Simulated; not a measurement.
## SrCd: two-dimensional strain map

Theory: DFT PBEsol, scalar-relativistic, plane waves, PAW. The runs took a 420 eV cutoff, a Γ-centred 12×12×12 mesh and Gaussian smearing (0.15 eV). No spin polarisation. Energies are free energies at this smearing, counted from the undisturbed cell; pressure is positive in compression.

The undisturbed cell (as given, not relaxed at this level; it stands at -0.5 GPa, and it needn't be the usual structure):

```
CELL_PARAMETERS angstrom
4.00300 0.00000 0.00000
0.00000 4.00300 0.00000
0.00000 0.00000 4.00300
ATOMIC_POSITIONS crystal
Sr 0.50000 0.50000 0.50000
Cd 0.00000 0.00000 0.00000
```

The cell is strained by p along both x and y and by q along z, fractional coordinates fixed. Points are written (p, q).

p was sampled at -0.050, -0.025, 0.000, 0.025, 0.050 and q at -0.050, -0.025, 0.000, 0.025, 0.050.

Where on the computed points is the energy highest, and how high?

At (0.050, 0.050): 65.1 meV/atom.

Away from (0, 0), which computed point is lowest?

(0.000, -0.025): -0.4 meV/atom.

The map, in meV/atom:

| p \ q | -0.050 | -0.025 | 0.000 | 0.025 | 0.050 |
| --- | --- | --- | --- | --- | --- |
| -0.050 | 53.6 | 34.3 | 21.1 | 13.7 | 11.9 |
| -0.025 | 19.3 | 8.0 | 2.1 | 1.0 | 4.6 |
| 0.000 | 4.6 | -0.4 | 0.0 | 4.6 | 12.9 |
| 0.025 | 6.7 | 6.4 | 11.7 | 21.2 | 33.9 |
| 0.050 | 23.4 | 26.6 | 35.3 | 48.6 | 65.1 |

Run times: 25 of the runs behind this (PBEsol single point; inputs of 2 atoms) needed 4.4 to 17 s of wall time each (median 12 s), on one thread of Arm Neoverse V1. Launch command: `dft run input.yaml --threads 1 --pin off --max-ram 2560MiB --backend cpu --events-out ev --progress --plain --runs-dir out`. The hosts were shared with other jobs. The program was a development build.
